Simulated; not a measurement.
# ScTe: how the k-point mesh moves the results

These are results of DFT PBE, scalar-relativistic, plane waves, PAW, not measurements.

```xyz
4
Lattice="4.1220 0.0000 0.0000 -2.0610 3.5698 0.0000 0.0000 0.0000 6.7350" Properties=species:S:1:pos:R:3 pbc="T T T"
Sc    0.0000    0.0000    0.0000
Sc    0.0000    0.0000    3.3675
Te    0.0000    2.3798    1.6838
Te    2.0610    1.1899    5.0513
```

```json
{
  "plane-wave cutoff": "420 eV",
  "occupation rule": "Gaussian smearing, 0.1 eV",
  "spin treatment": "unpolarised"
}
```

The atoms are held and the k-point mesh is swept. Energies are extrapolated to zero smearing and count from the reference run, 18×18×10. The cell isn't necessarily relaxed at this level. The meshes are Γ-centred. Spin–orbit coupling is left out. Pressure is positive in compression.

```csv
mesh,ΔE (meV/atom),P (GPa),irreducible points
3×3×1,-124,2.46,3
3×3×2,-17.5,2.92,6
6×6×2,5.17,2.92,14
6×6×4,-4.89,2.91,21
9×9×4,-2.29,2.94,36
9×9×6,0.40,2.97,48
12×12×6,0.25,2.97,76
15×15×8,0.20,2.96,135
18×18×10,0.00,2.96,222
```

Time and hardware: 9 timed runs behind this (PBE single point; inputs of 4 atoms) took 0.51 to 14 s of wall time each (median 2.5 s), on 2 threads (processor not recorded). The program was a development build.
